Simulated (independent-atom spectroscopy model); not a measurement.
## Electron mean free paths of BaAg₂GeSe₄

Material: BaAg₂GeSe₄, density 5.821 g/cm³ (from a cell in the Crystallography Open Database). Computed with TPP-2M (inelastic) and free-atom Dirac partial waves (elastic, transport); the effective attenuation length for overlayers is L = λ(1 − 0.738 ω) with albedo ω = λ/(λ + λ_tr). The TPP-2M gap parameter is set to 0, which shortens the paths if the solid is an insulator. Both formulas are extrapolated above 2 keV.

Input settings:

```yaml
task: "transport"
elements: ["Ba", "Ag", "Ge", "Se"]
counts: [1, 2, 1, 4]
density: 5.821   # g/cm^3
electron_energy: [300.0, 611.0, 700.0, 1200.0, 1370.0, 1400.0, 5000.0, 10000.0]   # eV
valence_electrons: 52
tpp_gap_parameter: 0.0   # eV
```

TPP-2M valence count per formula unit: 52; free-electron plasmon energy 18.4 eV.

| energy (eV) | inelastic λ (nm) | elastic (nm) | transport (nm) | albedo | attenuation length (nm) |
| --- | --- | --- | --- | --- | --- |
| 300 | 0.872 | 0.656 | 1.91 | 0.314 | 0.670 |
| 611 | 1.41 | 0.923 | 3.47 | 0.289 | 1.11 |
| 700 | 1.56 | 0.988 | 3.97 | 0.282 | 1.23 |
| 1200 | 2.34 | 1.31 | 7.43 | 0.239 | 1.92 |
| 1370 | 2.59 | 1.41 | 8.75 | 0.228 | 2.15 |
| 1400 | 2.63 | 1.42 | 8.98 | 0.227 | 2.19 |
| 5000 | 7.36 | 2.97 | 52.4 | 0.123 | 6.69 |
| 10000 | 13.2 | 4.64 | 150 | 0.081 | 12.4 |
